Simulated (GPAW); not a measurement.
The system is ZrC.

```
CELL_PARAMETERS angstrom
0.00000 2.36500 2.36500
2.36500 0.00000 2.36500
2.36500 2.36500 0.00000
ATOMIC_POSITIONS crystal
Zr 0.50000 0.50000 0.50000
C 0.00000 0.00000 0.00000
```

| Property | Result |
| --- | --- |
| Program | GPAW 26.7.0 |
| Task | relaxation of cell and atoms |
| Functional | PBEsol |
| Potentials or basis | PAW data sets generated in the run's folder for this functional |
| Cutoff | 800 eV |
| Basis | pw |
| k mesh | 10 × 10 × 10 |
| Occupations | fermi-dirac, width 0.05 eV |
| Spin | no spin polarisation |

At the start: pressure -9.3 GPa; volume 13.23 Å³/atom.

Q: How do energy, volume and symmetry change on relaxing?

A: Over 4 steps the energy falls by 16.1 meV/atom and the volume is 12.67 Å³/atom (-4.2 %); space group Fm-3m (No. 225, to 0.05 Å).

The path:
| step | energy change (eV) | largest force (eV/Å) | pressure (GPa) | volume (Å³) |
| --- | --- | --- | --- | --- |
| 1 | 0.0000 | 0.0000 | -9.31 | 26.46 |
| 2 | -0.0202 | 0.0000 | -5.93 | 26.02 |
| 3 | -0.0321 | 0.0000 | 0.28 | 25.31 |
| 4 | -0.0322 | 0.0000 | -0.01 | 25.35 |

Final structure:
```xyz
2
Lattice="0.0000 2.3314 2.3314 2.3314 0.0000 2.3314 2.3314 2.3314 0.0000" Properties=species:S:1:pos:R:3 pbc="T T T"
Zr    2.3314    2.3314    2.3314
C     0.0000    0.0000    0.0000
```

Caveat: the real-space grid changes only in steps as the cell moves.

The PBEsol cell relaxation behind this (2 atoms in its input) took 76 s of wall time on one thread of Arm Neoverse V2. The host was shared with other jobs.
